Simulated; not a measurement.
**MgTl: pressure against volume**

MgTl, Pm-3m, a = 3.622 Å. The structure is a COD entry; whether it is the stable form wasn't checked. The program: PBEsol, PAW, 420 eV, Γ-centred 12×12×12 mesh on 2 atoms, Gaussian smearing 0.10 eV; no spin polarisation. Symmetry fixes shape and atoms, so the cell is only scaled; pressure is positive in compression.

```
V (Å³/atom) P (GPa)
     20.916        ?
     21.629     4.67
     22.342     2.85
     23.055     1.30
     23.768     0.00
     24.481    -1.09
     25.194    -2.00
     26.145    -3.00
```

Q: Take V0 = 23.768 Å³/atom, fit the third-order Birch–Murnaghan form to the other rows, and predict the missing pressure.

A: With the Eulerian strain f = ½[(V0/V)^(2/3) − 1] and y = P/[3f(1 + 2f)^(5/2)], the form is the line y = B0 + 1.5 B0 (B0′ − 4) f. Rows (f, y): 0.03244, 41.0; 0.02106, 40.7; 0.01026, 40.1; -0.00976, 39.1; -0.01905, 38.6; -0.03078, 38.1. Means f = 0.0006950, y = 39.600; Σ(Δf)² = 0.003004, ΣΔfΔy = 0.1438; the slope is their ratio. y = 39.57 + 47.88 f GPa, so B0 = 39.6 GPa and B0′ = 4 + 2 × (47.88)/(3 × 39.57) = 4.81. At V = 20.916, f = 0.04448, y = 41.70 and P = 6.89 GPa. The run gave 6.82 GPa, so the fit is 0.07 GPa too high, a small miss on the scale of the series.

Spin–orbit coupling is left out, which can shift energies with elements as heavy as these.

Wall times with 2 atoms in the input, where recorded: PBEsol single point (7 runs), 2.6 to 5 s each; PBEsol cell relaxation, 15 s. They ran on one thread of Arm Neoverse V1. The times give a sense of scale, and aren't a controlled comparison. The hosts were shared with other jobs. The program was a development build.
